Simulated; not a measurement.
## Calculated gradients and hyperfine constants around a point defect for ZrO2 with an O vacancy

Defect: an O vacancy, cell charge +1, 23 atoms; a supercell of ZrO2 (baddeleyite type, P2_1/c) built from a COD entry (perhaps calculated rather than measured), with all atoms left at the host's positions.

```xyz
23
Lattice="-0.8478 5.2023 5.2552 4.3009 0.0000 5.2552 5.1487 5.2023 0.0000" Properties=species:S:1:pos:R:3 pbc="T T T"
Zr    0.3971    5.4088    6.3535
Zr    5.5458    5.4088    6.3535
Zr    3.4799    2.8077    1.5293
Zr    7.7809    8.0100    6.7844
Zr    3.0560    4.9958    4.1568
Zr    8.2047    4.9958    4.1568
Zr    0.8210    2.3946    3.7259
Zr    5.1219    7.5969    8.9811
O     1.9055    3.9324    2.5183
O     6.2065    9.1347    7.7734
O     1.9715    6.5336    5.3645
O     7.1202    6.5336    5.3645
O     2.3954    1.2699    2.7369
O     6.6964    6.4722    7.9920
O     1.4816    3.8710    5.1459
O     6.6303    3.8710    5.1459
O     4.3647    6.9269    7.0750
O     4.6611    4.3257    0.8077
O     3.8133    4.3257    6.0629
O     4.2372    3.4777    3.4353
O     8.5381    8.6800    8.6905
O     4.7886    6.0789    4.4474
O     3.9408    6.0789    9.7026
```

Atom numbers follow the list; atoms alike are taken as one site, whose name carries the number of the first.

The vacancy sits at fractional position (0.3042, 0.0421, 0.0273).

Method: Kohn–Sham DFT, PBE, plane waves and PAW, scalar-relativistic, collinear spin, 420 eV cutoff, Γ-centred 3×3×3 k-points, Fermi–Dirac smearing 0.01 eV, cell charge +1. Start moments as typed (μB): 0.5 0 0 0.5 0 0 0.5 0 0 0 0 0 0 0 0 0 0 0 0 0 0 0 0 by atom.

V_zz is the principal component of the electric field gradient with the largest magnitude, η = (V_xx − V_yy)/V_zz and C_Q = eQV_zz/h.

Moments used: Q(91Zr) = -176.0 mb; Q(17O) = -25.58 mb.

A_iso = (2μ₀/3) g_e μB g_N μN ρ_s(0)/(2S h), the Fermi-contact part, from the all-electron spin density at the nucleus; none is given for heavy atoms that carry spin.

The last gradient column comes from a run on the pure host: its own cell of 12 atoms at the same lattice, PBE, 5×5×5 k-points, atoms as given. Small differences can come from the two k-meshes. Its pressure is 5 GPa.

Problem. List the sites by distance from the defect with their parameters.

Solution. The cell carries 1 unpaired electron (S = 1/2).

| site | atoms alike | distance (Å) | V_zz (10²¹ V/m²) | η | C_Q (MHz) | V_zz (η) in the pure host | m (μB) | A_iso (MHz) |
| --- | --- | --- | --- | --- | --- | --- | --- | --- |
| Zr1 | 1 | 2.05 | 16.10 | 0.46 | -68.5 | 5.13 (0.20) | 0.05 | -126.1 (91Zr) |
| Zr4 | 1 | 2.06 | 15.34 | 0.53 | -65.3 | 5.13 (0.20) | 0.06 | -107.5 (91Zr) |
| Zr7 | 1 | 2.16 | 12.36 | 0.31 | -52.6 | 5.13 (0.20) | 0.06 | -71.0 (91Zr) |
| O13 | 1 | 2.55 | 2.14 | 0.67 | -1.32 | 1.05 (0.58) | 0.01 | -3.5 (17O) |
| O21 | 1 | 2.58 | 2.45 | 0.55 | -1.52 | 1.05 (0.56) | 0.00 | 0.1 (17O) |
| O22 | 1 | 2.79 | 1.75 | 0.80 | -1.08 | 1.05 (0.56) | 0.01 | -3.6 (17O) |
| O23 | 1 | 2.79 | -1.15 | 0.71 | 0.713 | 1.05 (0.56) | 0.01 | -3.0 (17O) |
| O18 | 1 | 2.85 | 1.02 | 0.93 | -0.628 | 1.05 (0.56) | 0.00 | -1.3 (17O) |
| O19 | 1 | 2.85 | 1.09 | 0.77 | -0.676 | 1.05 (0.56) | 0.00 | -1.5 (17O) |
| O9 | 1 | 2.96 | 1.17 | 0.06 | -0.725 | 1.05 (0.58) | 0.01 | -2.5 (17O) |
| O12 | 1 | 2.97 | 1.12 | 0.72 | -0.691 | 1.05 (0.58) | 0.00 | -1.5 (17O) |
| O14 | 1 | 3.00 | 1.44 | 0.73 | -0.890 | 1.05 (0.58) | 0.00 | -1.4 (17O) |
| Zr2 | 1 | 3.94 | 4.84 | 0.32 | -20.6 | 5.13 (0.20) | 0.00 | -3.8 (91Zr) |
| O17 | 1 | 5.15 | 0.89 | 0.46 | -0.553 | 1.05 (0.56) | 0.00 | -0.2 (17O) |

The nearest sites are listed, then the nearest (where missing) and the farthest of each element: 14 of 23 sites, with |V_zz| up to 5.41 on the others.

Against the pure host, among the host's own atoms, the gradient tensor moves most on Zr4 at 2.06 Å, by 16.57 along its most changed direction (V_zz from 5.13 to 15.34, now along another axis); on O17, the farthest listed (5.15 Å), it moves by 0.21. On Zr1, Zr4, Zr7, O13, O22 and O23 the largest value lies along another axis than in the host, so the two V_zz can't be compared directly.

The defect repeats with the cell of 23 atoms, so it feels its images. Zr2 and O17 lie about as near to a second image as to the first, so V_zz and η there (zeros too) aren't those beside a lone defect. A uniform background compensates the cell's charge. Without spin–orbit coupling (the program notes it for Zr) the gradients can shift by some per cent, and by up to a factor of two as the program warns. With a gap of 0.9 eV on this mesh, small gradients can still move by 0.1 × 10²¹ V/m² or more as the k-mesh gets denser. The cell keeps the host's lattice, and with the defect in it the PBE pressure is 5 GPa (in a charged cell this depends on the convention for the mean potential). The neighbours have not yet relaxed around the defect (largest force 1.8 eV/Å), and relaxing can change the values around it severalfold. Where η is near 1 the sign of V_zz means little. Semilocal functionals spread defect spins too far and underestimate core polarisation.

Time and hardware: of two timed runs behind this (inputs of 12 to 23 atoms), the shorter took 55 s of wall time and the longer 5.1 min, on one thread of Arm Neoverse N1 or Arm Neoverse V1. Launch command: `dft run input.yaml --threads 1 --pin off --max-ram 3072MiB --backend cpu --events-out ev --progress --plain --runs-dir out`. The machines were shared with other jobs. The program was a development build.
